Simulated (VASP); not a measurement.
**SnS2: single point with PBE**

Crystal: SnS2.

```
Sn S
1.0
     3.67585    0.00000    0.00000
    -1.83792    3.18338    0.00000
     0.00000    0.00000   12.33895
Sn S
2 4
Direct
  0.64686 0.32329 0.12556
  0.32850 0.66170 0.62293
  0.98899 0.98303 0.50954
  0.99401 0.98204 0.00460
  0.33943 0.66604 0.24321
  0.67166 0.33933 0.74538
```

The cell comes from a database or a generator and needn't be the stable form of this composition.

The cell isn't the ideal one: atoms moved at random, drawn with an rms of 0.05 Å.

```json
{"Program": "VASP 6.6.1", "Task": "single point", "Functional": "PBE", "Potentials or basis": "VASP PAW PBE potentials, release 64 (Sn_d, S)", "Cutoff": "520 eV", "k mesh": "8 × 8 × 3", "Occupations": "fermi-dirac, width 0.05 eV", "Spin": "no spin polarisation"}
```

* Pressure: 2.1 GPa
* Largest force: 1.044 eV/Å
* Band gap on the k mesh: 1.36 eV, indirect (least direct gap 1.59 eV)

Forces on the atoms (eV/Å):
```
Sn   0.409  0.017 -0.414
Sn   0.043 -0.055  1.042
S    0.015  0.202 -0.839
S   -0.162  0.092  0.072
S   -0.250 -0.107  0.351
S   -0.054 -0.149 -0.212
```

Stress tensor (GPa, compression positive):
```
 2.11 -0.05 -0.22
-0.05  1.99 -0.83
-0.22 -0.83  2.27
```

Levels at points of the mesh, in eV from the valence-band top:
```csv
k point,band 23,band 24,band 25,band 26,band 27,band 28,band 29,band 30
"(0.00, 0.00, 0.00)",-0.15,-0.11,-0.10,-0.05,1.96,2.89,3.73,3.78
"(0.50, 0.00, 0.00)",-0.74,-0.43,-0.34,-0.22,1.38,1.66,4.54,4.83
"(0.00, 0.50, 0.00)",-0.75,-0.43,-0.35,-0.23,1.36,1.65,4.53,4.87
"(0.50, 0.50, 0.00)",-0.77,-0.43,-0.32,-0.23,1.36,1.69,4.50,4.87
```

It took 7.8 min on 1 thread of Intel(R) Xeon(R) Platinum 8488C (Sapphire Rapids), with other jobs on the host, peak memory 0.52 GiB.

Caveat: spin-orbit coupling is left out, which moves the levels of the heavy elements; an odd mesh through Γ misses points on the zone boundary, where band edges often lie.
